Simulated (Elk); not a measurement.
**PbSe (Clausthalite) under changes of volume**

One of the cells (28.671 Å³/atom); the others are scaled copies at fixed shape and fractional positions:

```xyz
2
Lattice="0.0000 3.0606 3.0606 3.0606 0.0000 3.0606 3.0606 3.0606 0.0000" Properties=species:S:1:pos:R:3 pbc="T T T"
Pb    0.0000    0.0000    0.0000
Se    3.0606    3.0606    3.0606
```

```yaml
Program: Elk 11.2.3 (patched build)
Functional: PBE
Potentials_or_basis: APW+lo converged
rgkmax: 10
k_mesh: 8 × 8 × 8
Occupations: fermi-dirac, width 0.05 eV
Spin: no spin polarisation
```

```tsv
volume (Å³/atom)	energy over the lowest point (meV/atom)	gap on the mesh (eV)
26.951	56.87	0.06
27.524	36.40	0.14
28.097	?	?
28.671	9.97	0.29
29.244	3.12	0.35
29.818	0.00	0.41
30.391	0.21	0.47
```

**Question.** What does the run at 28.097 Å³/atom give?

**Answer.** Energy over the lowest point 20.92 meV/atom; gap on the mesh 0.22 eV.

Worked out: A Birch-Murnaghan fit of order 3 (a polynomial in V^(-2/3)) to the other rows has its minimum at 30.06 Å³/atom with B0 = V·E''(V) = 47 GPa and B' = 4.2. It gives 20.93 meV/atom at 28.097 Å³/atom, against the run's 20.92.

Energies are extrapolated to zero smearing.

Caveats: spin-orbit coupling is left out, which as a rule narrows the gap of such compounds by several tenths of an eV; some core charge leaks from the spheres.

A mesh can miss the band edges.

Timing: 7 timed runs behind this (PBE equation of state; inputs of 2 atoms) needed 20 to 22 s of wall time each (median 21 s), on 4 threads of Arm Neoverse V2. Launch command: `OMP_NUM_THREADS=4 elk`. The hosts were shared, so the times are rough.
